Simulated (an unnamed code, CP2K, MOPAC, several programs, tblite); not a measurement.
What each method gives for ZnSnAs2 (I-42d)

An 8-atom cell of ZnSnAs2 started from a crystallographic database, relaxed with r2SCAN in the unnamed code, was computed with several methods. The symmetry is I-42d (No. 122, tetragonal); conventional cell a = 5.864 Å, c = 11.769 Å, 25.29 Å³ an atom. Zn has 4 As at 2.47 Å; Sn has 4 As at 2.62 Å; As has 2 Zn at 2.47 Å and 2 Sn at 2.62 Å. No spin polarisation and no zero-point or thermal motion.

```cif
data_structure
_symmetry_space_group_name_H-M 'I-42d'
_symmetry_Int_Tables_number 122
_cell_length_a 5.8641
_cell_length_b 5.8641
_cell_length_c 11.7689
_cell_angle_alpha 90.000
_cell_angle_beta 90.000
_cell_angle_gamma 90.000
_cell_volume 404.71
loop_
_atom_site_label
_atom_site_type_symbol
_atom_site_symmetry_multiplicity
_atom_site_Wyckoff_symbol
_atom_site_fract_x
_atom_site_fract_y
_atom_site_fract_z
_atom_site_occupancy
Zn1 Zn 4 a 0.00000 0.00000 0.00000 1
Sn1 Sn 4 b 0.50000 0.50000 0.00000 1
As1 As 8 d 0.22677 0.25000 0.12500 1
```

Gaps and times are for a single point on this cell; volume and bulk modulus come from each method's own relaxation or energy curve at fixed shape, which is too stiff where a cell has free coordinates or axes. Times are rough, from shared hosts (Arm Neoverse V1), and each method has its own mesh and cell size. A double dagger marks a value from a curve with shape and coordinates held. PM6 (MOPAC): levels, charges or heat of formation failed a check of plausibility, so no values are given. PM6 (MOPAC), PM7 (MOPAC), GFN1-xTB (tblite) treat a cluster of cells at its zone centre, which samples few k points: where these miss a band edge, the gap comes out too large for that reason alone. Gaps from k meshes are read at a limited set of points (mesh, symmetry points, PBE's band edges), so each method's own least gap may be somewhat smaller. xTB and the PM methods were fitted mostly to molecules, and can miss a solid's gap by electronvolts. Minimal bases can be far off for gaps. d marks a direct gap, i an indirect one (no mark: not told apart), a dash a value that wasn't computed or didn't pass its checks.

```
                          method              kind  gap (eV)  own volume (Å³/atom)  bulk modulus (GPa)  atoms computed  processor time
               GFN1-xTB (tblite)     tight binding         0                     –                   –              64               –
light PBE (260 eV, its own mesh)  light plane-wave      0.01                     –                   –               8           6.7 s
                     PM6 (MOPAC)    semi-empirical         –                     –                   –              64               –
                     PM7 (MOPAC)    semi-empirical      4.53                     –                   –              64               –
                  PBE/SZV (CP2K)       small basis    0.18 d                27.45‡                 55‡               8               –
                             PBE         semilocal         0                 26.27                 54‡               8            56 s
                 PBE/DZVP (CP2K)       small basis      0.01                26.67‡                 54‡               8               –
                          r2SCAN         semilocal    0.33 d                 25.29                 63‡               8         2.1 min
```

Against r2SCAN (0.33 eV) the nearest gap at the points sampled is that of PBE/SZV (CP2K) (-0.15 eV) and the farthest that of PM7 (MOPAC) (+4.20 eV). r2SCAN is only a yardstick of convenience: semilocal gaps usually lie below measured ones, which GLLB-SC and hybrids aim to mend.

Volumes against r2SCAN's: PBE +3.9 %.

Runs without a result: GFN2-xTB (tblite) (single point).

With PBE the bands overlap or touch, or nearly. Semilocal functionals can close a real gap, so this doesn't show a metal; small gaps of other methods may in turn close between the points read or with spin-orbit coupling, and the solid may be a semimetal.

No spin-orbit coupling is included; it can move band edges with weight on the heavy atoms by tenths of an eV.
